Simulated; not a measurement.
Two runs on CsH

The cell is COD entry 9008622, as deposited and not checked against the literature; nothing was relaxed. The listed cell was then made from it by scaling, straining or moving an atom.

First run: DFT, PBE, all-electron PAW with datasets made for the crystal, scalar-relativistic.

Command: `dft run input.yaml --threads 1 --pin off --max-ram 2048MiB --backend cpu --events-out ev --progress --plain --runs-dir out` The run took 13 s on 1 thread of Arm Neoverse V1 (shared host), peak memory 0.44 GiB.

```yaml
crystal:
  lattice:
    - [0.0, 3.188, 3.188]
    - [3.188, 0.0, 3.188]
    - [3.188, 3.188, 0.0]
  atoms:
    - { symbol: Cs, position: [0.0108660602, 0.0108660602, 0.0108660602] }
    - { symbol: H, position: [0.5, 0.5, 0.5] }
kpoints:
  mp_grid: { grid: [8, 8, 8] }
scf:
  occupations: { method: fermi_dirac, width: 0.03 }
hamiltonian:
  xc: pbe
  pseudopotentials: { kind: all_electron, datasets: crystal }
output:
  forces: true
  stress: true
  eigenvalues: true
  efg: { contact_densities: true }
```

Result: converged; pressure 0.29 GPa; largest force 0.061 eV/Å; gap on the k mesh 2.34 eV; 7 SCF iterations.

Spin–orbit coupling is left out, though it moves levels of the heavy atoms by tenths of an eV or more.

The input is then changed:

```diff
@@ -11,4 +11,5 @@
 scf:
   occupations: { method: fermi_dirac, width: 0.03 }
+  algorithm: direct_min
 hamiltonian:
   xc: pbe
```

Q: What does the second run give?

A: It was refused before any iteration. The program says:
```
Error: hamiltonian.pseudopotentials.datasets: crystal, beside a feature not held to (scf.algorithm: direct_min / scf.convergence.dm_fallback; scf.algorithm: direct_min) — the datasets of this kind: all_electron run are made for its crystal, and no such run has been held to what stands beside, or a reason given rules it out; change each as told or leave it out, or set another kind (and leave the keys of all_electron out)
```
